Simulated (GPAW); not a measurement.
Runs of GPAW 26.7.0 on SbAs. It takes space group R-3m (No. 166, trigonal). The conventional cell has a = 4.025 Å, b = 4.025 Å, c = 10.837 Å, α = 90.00°, β = 90.00°, γ = 120.00°. Sb (site symmetry -3m) has 6 As at 2.94 Å as nearest neighbours. As (site symmetry -3m) has 6 Sb at 2.94 Å as nearest neighbours. Measurements of this composition are mostly on another form, of space group No. 160.

```csv
task,level,potentials or basis,cell,smearing,band path,band points,gap on the mesh (eV),pressure (GPa)
single point,LDA,"the program's PAW data sets (release 1.2.1) made for this functional, pw",as given,improved-tetrahedron-method,-,-,none,-5.4
band structure,RPBE+D4,"the program's PAW data sets (release 1.2.1) made for this functional, pw",as given,gaussian 0.1 eV,"GLB1,BZGX,QFP1Z,LP",100,-,-6.1
single point,PBE,"GPAW PAW data sets (gpaw-data 1.2.1), pw",as given,gaussian 0.1 eV,-,-,none,(a)
single point,PBE,"GPAW PAW data sets (gpaw-data 1.2.1), pw",the cell as VASP's run set it,gaussian 0.02 eV,-,-,none,-1.5
single point,PBE,"GPAW PAW data sets (gpaw-data 1.2.1), pw",as given,gaussian 0.02 eV,-,-,none,-1.5
single point,PBEsol,"PAW data sets generated in the run's folder for this functional, pw",as given,gaussian 0.1 eV,-,-,none,-4.4
single point,PBEsol,"PAW data sets generated in the run's folder for this functional, pw",the cell as VASP's run set it,gaussian 0.1 eV,-,-,none,-4.4
```

Alike in all rows: no spin polarisation; k mesh 8 × 8 × 8; cutoff (eV) 600.

**Question.** Fill in the values left out.

**Answer.** (a) -1.4.

Caveats: spin-orbit coupling is left out, which moves the levels of the heavy elements (some runs); pairwise dispersion overbinds metals, which lowers pressure and volume (some runs).

A k mesh can miss the band edges, and the runs leave out spin-orbit coupling on As, Sb.

A gap of «none» marks a metal or a gap under the smearing width.

Wall time of the runs with 2 atoms in the input: LDA single point, 22 s; PBE single point (3 runs), 21 to 22 s each; PBEsol single point (2 runs), 24 s each; RPBE+D4 band structure, 48 s. They ran on one thread of Intel Xeon Platinum 8375C (Ice Lake) or Intel Xeon Platinum 8488C (Sapphire Rapids). This isn't a like-for-like benchmark. The hosts were shared, so the times are rough.
